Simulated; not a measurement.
**Sensitivity of the gradients in TiZnH₁₂O₆F₆ to the input**

Cell: a computed structure from the Materials Project (it need not be an observed phase), atoms as given.

Space group R-3:H (No. 148); a = 9.6606, c = 10.1425 Å, γ = 120.00°.

| site | Wyckoff | site symmetry | x | y | z |
| --- | --- | --- | --- | --- | --- |
| Ti | 3b | -3. | 0.0000 | 0.0000 | 0.5000 |
| Zn | 3a | -3. | 0.0000 | 0.0000 | 0.0000 |
| H3 | 18f | 1 | 0.8281 | 0.0049 | 0.2168 |
| H4 | 18f | 1 | 0.6276 | 0.7390 | 0.5687 |
| O | 18f | 1 | 0.5142 | 0.6709 | 0.5465 |
| F | 18f | 1 | 0.8552 | 0.0242 | 0.3899 |

One atom of each set is listed; the run and its k-mesh use a cell of 26 atoms with edges of 6.52, 6.52, 6.52 Å.

Reference run. All values are calculated (DFT, PBE, plane waves and PAW, scalar-relativistic, 420 eV cutoff, Γ-centred 3×3×3 k-points, Fermi–Dirac smearing 0.02 eV), not measured.

(1) The input is changed as follows: `basis.ecutrho_ratio`: not typed → 1; `scf.max_iter`: not typed → 100. What happens to V_zz (10²¹ V/m²) and η?

## Answers

(1) 

```json
{"site": "Ti", "V_zz reference": "-0.81", "η reference": "0.00", "V_zz changed": "-0.27", "η changed": "0.00"}
{"site": "Zn", "V_zz reference": "0.13", "η reference": "0.00", "V_zz changed": "0.52", "η changed": "0.00"}
{"site": "H3", "V_zz reference": "3.51", "η reference": "0.14", "V_zz changed": "3.63", "η changed": "0.25"}
{"site": "H4", "V_zz reference": "3.60", "η reference": "0.14", "V_zz changed": "3.68", "η changed": "0.13"}
{"site": "O", "V_zz reference": "-15.17", "η reference": "0.61", "V_zz changed": "-13.83", "η changed": "0.53"}
{"site": "F", "V_zz reference": "5.25", "η reference": "0.58", "V_zz changed": "4.49", "η changed": "0.47"}
```

The largest change of V_zz is on O, from -15.17 to -13.83. In per cent, |V_zz| changes by -67 on Ti, +2 to +3 on H, -9 on O, -15 on F (all sites that start above 0.5). At these positions the changed run has forces up to 0.3 eV/Å, so its atoms aren't at their own equilibrium. SCF iterations: 9 and 9. New warnings: cutoff below recommended. The changed input holds a density cutoff far too low, so its numbers aren't properties of the crystal.

On the reference run: The lattice is static: at room temperature water may turn and average the couplings of its hydrogen.

Timing: of two timed runs behind this (inputs of 26 atoms), the shorter took 11 s of wall time and the longer 13 s, on one thread of Intel Xeon 6975P-C (Granite Rapids). Launch command: `dft run input.yaml --threads 1 --pin off --max-ram 2560MiB --backend cpu --events-out ev --progress --plain --runs-dir out`. The hosts were shared with other jobs. The program was a development build.
